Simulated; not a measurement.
Input for the program (plane-wave DFT, PAW):

```yaml
crystal:
  lattice:
    - [4.45312719, 0.0, 0.0]
    - [0.0, 8.72876021, 0.0]
    - [0.0, 0.0, 8.82505939]
  atoms:
    - { symbol: K, position: [0.0, 0.0, 0.0] }
    - { symbol: Mg, position: [0.0, 0.5, 0.0] }
    - { symbol: Mg, position: [0.0, 0.5, 0.5] }
    - { symbol: Mg, position: [0.5, 0.0, 0.23598252] }
    - { symbol: Mg, position: [0.5, 0.0, 0.76401748] }
    - { symbol: Mg, position: [0.5, 0.5, 0.24704152] }
    - { symbol: Mg, position: [0.5, 0.5, 0.75295848] }
    - { symbol: Mg, position: [0.5, 0.25322008, 0.0] }
    - { symbol: Mg, position: [0.5, 0.26144345, 0.5] }
    - { symbol: Mg, position: [0.5, 0.74677992, 0.0] }
    - { symbol: Mg, position: [0.5, 0.73855655, 0.5] }
    - { symbol: Mg, position: [0.0, 0.25868891, 0.24226126] }
    - { symbol: Mg, position: [0.0, 0.25868891, 0.75773874] }
    - { symbol: Mg, position: [0.0, 0.74131109, 0.24226126] }
    - { symbol: Mg, position: [0.0, 0.74131109, 0.75773874] }
    - { symbol: Sb, position: [0.0, 0.0, 0.5] }
    - { symbol: O, position: [0.0, 0.27608711, 0.0] }
    - { symbol: O, position: [0.0, 0.26540339, 0.5] }
    - { symbol: O, position: [0.0, 0.72391289, 0.0] }
    - { symbol: O, position: [0.0, 0.73459661, 0.5] }
    - { symbol: O, position: [0.5, 0.24970768, 0.25152869] }
    - { symbol: O, position: [0.5, 0.24970768, 0.74847131] }
    - { symbol: O, position: [0.5, 0.75029232, 0.25152869] }
    - { symbol: O, position: [0.5, 0.75029232, 0.74847131] }
    - { symbol: O, position: [0.5, 0.0, 0.0] }
    - { symbol: O, position: [0.5, 0.0, 0.5] }
    - { symbol: O, position: [0.5, 0.5, 0.0] }
    - { symbol: O, position: [0.5, 0.5, 0.5] }
    - { symbol: O, position: [0.0, 0.0, 0.25968911] }
    - { symbol: O, position: [0.0, 0.0, 0.74031089] }
    - { symbol: O, position: [0.0, 0.5, 0.25428477] }
    - { symbol: O, position: [0.0, 0.5, 0.74571523] }
basis:
  ecutwfc: 420
kpoints:
  mp_grid: { grid: [8, 4, 4] }
hamiltonian:
  xc: pbe
scf:
  occupations: { method: gaussian, width: 0.02 }
output:
  forces: true
  stress: true
  eigenvalues: true
  populations: true
  write_density: true
  write_potential: true
  elf: true
  volumetric_format: npy
```

Run as
```bash
dft run input.yaml --threads 4 --pin off --max-ram 7168MiB --backend cpu --events-out ev --progress --plain --runs-dir out
```

The calculation used DFT PBE, scalar-relativistic, plane waves, PAW.

From the run's log, abridged (final results; tables in files aren't shown):

```
SCF 1 converged in 7 iterations: F = -44069.506226 eV  dr2 = 1.82e-8
SCF converged after 7 iterations
Free energy (F): -44069.506226 eV
Harris-Foulkes:  -44069.506226 eV  (|F-HF|=6.43e-9)
Internal energy: -44069.506226 eV  (E = F + TS)
E sigma→0 (E₀):  -44069.506226 eV
Fermi energy:    11.188300 eV
--- Per-component energies (eV) ---
  E_band       = -4505.790585
  E_kinetic    = 4374.069758
  E_local      = -25682.876316  (includes V_loc(G=0)·N_el)
  E_nonlocal   = 2470.274066
  E_hartree    = 9071.941939
  E_xc         = -1889.849938
  E_vxc        = -2330.886354  (∫ρ·V_xc dr)
  E_paw        = -11976.874317  (= ΣΔE_a)
  E_vpaw       = -1480.296611  (= ΣTr[D̂ρ^β])
  E_aug_tail   = 0.038817  (compensation charges beyond the density's cutoff)
  E_ewald      = -20436.230235
  E_smearing   =  0.000000  (= −TS)
--- Forces (eV/Å), atoms counted from 1 ---
  atom   1  K      0.00000000     0.00000000     0.00000000
  atom   2  Mg     0.00000000     0.00000000     0.00000000
  atom   3  Mg     0.00000000     0.00000000     0.00000000
  atom   4  Mg     0.00000000     0.00000000    -0.01377106
  atom   5  Mg     0.00000000     0.00000000     0.01377106
  atom   6  Mg     0.00000000     0.00000000    -0.01073624
  atom   7  Mg     0.00000000     0.00000000     0.01073624
  atom   8  Mg     0.00000000     0.04156708     0.00000000
  atom   9  Mg     0.00000000     0.01020447     0.00000000
  atom  10  Mg     0.00000000    -0.04156708     0.00000000
  atom  11  Mg     0.00000000    -0.01020447     0.00000000
  atom  12  Mg     0.00000000     0.02810794    -0.00396593
  atom  13  Mg     0.00000000     0.02810794     0.00396593
  atom  14  Mg     0.00000000    -0.02810794    -0.00396593
  atom  15  Mg     0.00000000    -0.02810794     0.00396593
  atom  16  Sb     0.00000000     0.00000000     0.00000000
  atom  17  O      0.00000000     0.03202955     0.00000000
  atom  18  O      0.00000000     0.12364633     0.00000000
  atom  19  O      0.00000000    -0.03202955     0.00000000
  atom  20  O      0.00000000    -0.12364633     0.00000000
  atom  21  O      0.00000000     0.02693937    -0.02009138
  atom  22  O      0.00000000     0.02693937     0.02009138
  atom  23  O      0.00000000    -0.02693937    -0.02009138
  atom  24  O      0.00000000    -0.02693937     0.02009138
  atom  25  O      0.00000000     0.00000000     0.00000000
  atom  26  O      0.00000000     0.00000000     0.00000000
  atom  27  O      0.00000000     0.00000000     0.00000000
  atom  28  O      0.00000000     0.00000000     0.00000000
  atom  29  O      0.00000000     0.00000000    -0.12458425
  atom  30  O      0.00000000     0.00000000     0.12458425
  atom  31  O      0.00000000     0.00000000     0.00009770
  atom  32  O      0.00000000     0.00000000    -0.00009770
--- Stress (GPa, compression-positive) ---
       -0.183746       0.000000       0.000000
        0.000000      -0.323137       0.000000
        0.000000       0.000000      -0.053070
  P = ⅓ Tr σ = -0.1867 GPa (-1.867 kbar)
--- Band table (eV; the first three rows and the last of 45) ---
  k-point 0: bands = ["-65.7285", "-65.7285", "-65.5877", "-65.5877", "-65.5875", "-65.5875", "-65.5843", "-65.5843", "-65.5366", "-65.5366", "-65.3803", "-65.3803", "-65.0999", "-64.4887", "-32.4987", "-32.4985", "-32.4896", "-32.4880", "-32.4730", "-32.4729", "-32.3607", "-32.3606", "-32.3500", "-32.3498", "-32.3477", "-32.3476", "-32.3461", "-32.3459", "-32.3445", "-32.3440", "-32.3436", "-32.3424", "-32.3423", "-32.3422", "-32.3375", "-32.3360", "-32.3298", "-32.3297", "-32.2966", "-32.2964", "-32.2925", "-32.2925", "-32.2917", "-32.2909", "-32.1537", "-32.1532", "-32.1386", "-32.1385", "-32.1199", "-32.1193", "-31.8772", "-31.8523", "-31.8522", "-31.2890", "-31.2705", "-31.1961", "-19.6 ...
  k-point 1: bands = ["-65.7285", "-65.7285", "-65.5877", "-65.5877", "-65.5875", "-65.5875", "-65.5843", "-65.5843", "-65.5366", "-65.5366", "-65.3803", "-65.3803", "-65.0999", "-64.4887", "-32.4987", "-32.4985", "-32.4896", "-32.4880", "-32.4730", "-32.4729", "-32.3607", "-32.3605", "-32.3501", "-32.3497", "-32.3478", "-32.3475", "-32.3461", "-32.3460", "-32.3444", "-32.3440", "-32.3435", "-32.3426", "-32.3423", "-32.3421", "-32.3374", "-32.3361", "-32.3299", "-32.3296", "-32.2966", "-32.2965", "-32.2927", "-32.2923", "-32.2916", "-32.2909", "-32.1537", "-32.1532", "-32.1386", "-32.1385", "-32.1199", "-32.1193", "-31.8772", "-31.8523", "-31.8522", "-31.2890", "-31.2705", "-31.1961", "-19.6 ...
  k-point 2: bands = ["-65.7285", "-65.7285", "-65.5877", "-65.5877", "-65.5875", "-65.5875", "-65.5843", "-65.5843", "-65.5366", "-65.5366", "-65.3803", "-65.3803", "-65.0999", "-64.4887", "-32.4987", "-32.4985", "-32.4896", "-32.4880", "-32.4730", "-32.4729", "-32.3608", "-32.3605", "-32.3502", "-32.3496", "-32.3478", "-32.3475", "-32.3460", "-32.3460", "-32.3443", "-32.3442", "-32.3430", "-32.3430", "-32.3423", "-32.3421", "-32.3373", "-32.3362", "-32.3300", "-32.3295", "-32.2965", "-32.2965", "-32.2927", "-32.2923", "-32.2915", "-32.2910", "-32.1537", "-32.1532", "-32.1386", "-32.1385", "-32.1199", "-32.1193", "-31.8772", "-31.8523", "-31.8522", "-31.2890", "-31.2705", "-31.1961", "-19.6 ...
  k-point 44: bands = ["-65.7285", "-65.7285", "-65.5875", "-65.5875", "-65.5875", "-65.5875", "-65.5845", "-65.5845", "-65.5367", "-65.5367", "-65.3803", "-65.3803", "-65.0999", "-64.4887", "-32.4998", "-32.4995", "-32.4895", "-32.4882", "-32.4733", "-32.4732", "-32.3611", "-32.3610", "-32.3550", "-32.3538", "-32.3534", "-32.3523", "-32.3462", "-32.3458", "-32.3442", "-32.3436", "-32.3429", "-32.3425", "-32.3381", "-32.3380", "-32.3375", "-32.3364", "-32.3291", "-32.3290", "-32.2958", "-32.2957", "-32.2916", "-32.2916", "-32.2914", "-32.2912", "-32.1532", "-32.1531", "-32.1392", "-32.1390", "-32.1198", "-32.1195", "-31.8779", "-31.8521", "-31.8520", "-31.2889", "-31.2713", "-31.1959", "-19. ...
--- Löwdin populations: 32 sites ---
  site symbol q [e]
     0      K      8.2508
     1     Mg      8.4759
     2     Mg      8.4754
     3     Mg      8.4592
     4     Mg      8.4592
     5     Mg      8.4855
     6     Mg      8.4855
     7     Mg      8.4775
     8     Mg      8.4713
     9     Mg      8.4775
    10     Mg      8.4713
    11     Mg      8.4732
    12     Mg      8.4732
    13     Mg      8.4732
    14     Mg      8.4732
    15     Sb     13.7759
    16      O      7.3682
    17      O      7.2358
    18      O      7.3682
    19      O      7.2358
    20      O      7.3578
    21      O      7.3578
    22      O      7.3578
    23      O      7.3578
    24      O      7.3643
    25      O      7.0880
    26      O      7.3649
    27      O      7.3700
    28      O      7.1851
    29      O      7.1851
    30      O      7.3689
    31      O      7.3689
  spilling = 0.009261 (of n_electrons = 260.000000)
```

The run converged.

It took 2 min on 4 threads of Arm Neoverse N1, on a shared host, peak memory 2.4 GiB.